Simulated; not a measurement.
# BeTe (F-43m): a single-point run

The task is a single-point run on BeTe (F-43m). The structure is shown as the input types it.

The COD entry's cell or inner coordinates are ideal or old and differ from later refinements, so a difference from it is no clean test against experiment.

Computed with an electronic-structure code (DFT PBE, scalar-relativistic, plane waves, PAW, unless a step's input says otherwise).

**Experimental background.**

The cubic cell edge of zincblende BeTe is given as 5.627 Å, an experimental value quoted from earlier work [1], and as 5.626 Å in reference works [2, 3], one of which places it at room temperature [3]. Either serves to check a calculated lattice constant, though not at the level of the last digit. A compiled Be–Te bond length of 2.41 Å [4] is an old value, about 0.03 Å shorter than the cell edge implies, and the cell edge is the better reference.

Two experimental values of the absolute gap, 2.7 and 2.8 eV, are quoted from earlier work [1]. The gap is identified as indirect, with the conduction band minimum at X, on the strength of a band-structure calculation [1]. A calculation without spin-orbit coupling places the valence band maximum too low, and so overestimates this gap by roughly 0.3 eV relative to one that includes it.

Angle-resolved photoemission on a 100 nm film grown by molecular beam epitaxy on GaAs(100), with a Te-rich (2×1) surface, gives two energies relative to the valence band maximum. A peak near −1 eV is assigned, with the help of calculated spectra, to the split-off band close to Γ [1]; it approximates the spin-orbit splitting there. A non-dispersive peak at −5.5 eV is attributed to a high density of states near X in the lower valence bands [1], and is better compared with a density of states than with a single band energy.

Sources

[1] "The band structure of BeTe - a combined experimental and theoretical study" (1997, arXiv:cond-mat/9712266)
[2] a printed reference work, on cubic zinc sulfide structure type and related compounds
[3] a printed reference work, on general properties of tetrahedral semiconductors
[4] a printed reference work, on covalent radii and interatomic distances in crystals

The runs below aren't set against these values.

## 1. The starting structure

It takes space group F-43m (No. 216, cubic). The conventional cell has a = 10.705 Å, b = 10.705 Å, c = 10.705 Å, α = 90.00°, β = 90.00°, γ = 90.00°.

Structure file:

```
Be Te
1.0
     0.00000    5.35262    5.35262
     5.35262    0.00000    5.35262
     5.35262    5.35262    0.00000
Be Te
1 1
Direct
  0.00000 0.00000 0.00000
  0.75000 0.75000 0.75000
```

## 2. Input and run

File input.yaml:

```yaml
crystal:
  lattice:
    - [0.0, 5.35261929, 5.35261929]
    - [5.35261929, 0.0, 5.35261929]
    - [5.35261929, 5.35261929, 0.0]
  atoms:
    - { symbol: Be, position: [0.0, 0.0, 0.0] }
    - { symbol: Te, position: [0.75, 0.75, 0.75] }
basis:
  ecutwfc: 420
  ecutrho_ratio: 4
kpoints:
  mp_grid: { grid: [10, 10, 10] }
hamiltonian:
  xc: pbe
scf:
  occupations: { method: gaussian, width: 0.05 }
  max_iter: 60
output:
  forces: true
  stress: true
```

Run with:

```bash
dft run input.yaml --threads 2 --pin off --max-ram 2662MiB --backend cpu --events-out ev --progress --plain --runs-dir out
```

Q: Will this input give a usable result? If not, why, and what should change?

This run ends as converged. Convergence says nothing about whether the input makes sense.

The structure is inflated by the factor 1.89 between bohr and ångström. The shortest distance in the input is 4.64 Å, between atoms 1 (Be) and 2 (Te).

The cure: convert the lengths to the unit that the input reads.
